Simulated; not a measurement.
# NaSbTe2: distorted cells

Theory: DFT PBE, scalar-relativistic, plane waves, PAW.

Cutoff 420 eV; k points 10×10×8 on the computed 4-atom cell (Γ-centred); Gaussian smearing, width 0.10 eV; no spin polarisation.

Reference cell:

```yaml
crystal:
  lattice:
    - [4.45205, 0.00000, 0.00000]
    - [0.00000, 4.45205, 0.00000]
    - [0.00000, 0.00000, 6.19416]
  atoms:
    - { symbol: Na, position: [0.00000, 0.00000, 0.00000] }
    - { symbol: Sb, position: [0.50000, 0.50000, 0.50000] }
    - { symbol: Te, position: [0.00000, 0.00000, 0.50000] }
    - { symbol: Te, position: [0.50000, 0.50000, 0.00000] }
```

Each variant moves atoms of this cell by the vectors given, if any (Å), and then applies a symmetric strain (tensor components, Cartesian axes). The reference cell isn't relaxed at this level. Energies are per atom at zero smearing, counted from the lowest variant. Pressure is positive in compression.

1. strain (xx yy zz yz xz xy, %) 0.96 0.96 -2.04 0.00 0.00 0.00
2. strain (xx yy zz yz xz xy, %) -3.81 -3.81 -0.81 0.00 0.00 0.00
3. strain (xx yy zz yz xz xy, %) 1.15 1.15 2.65 0.00 0.00 0.00
4. strain (xx yy zz yz xz xy, %) 1.10 1.10 -4.90 0.00 0.00 0.00

(1) Order the variants by energy, lowest first.

(2) Order them by pressure, highest first.

Answers

(1) 1 (0.0 meV/atom), 3 (6.7 meV/atom), 4 (18.5 meV/atom), 2 (34.2 meV/atom).

(2) 2 (4.18 GPa), 4 (1.73 GPa), 1 (0.27 GPa), 3 (-1.60 GPa).

Cost: 4 timed runs behind this (PBE single point; inputs of 4 atoms) took 22 to 26 s of wall time each, on one thread (processor not recorded). The program was a development build.
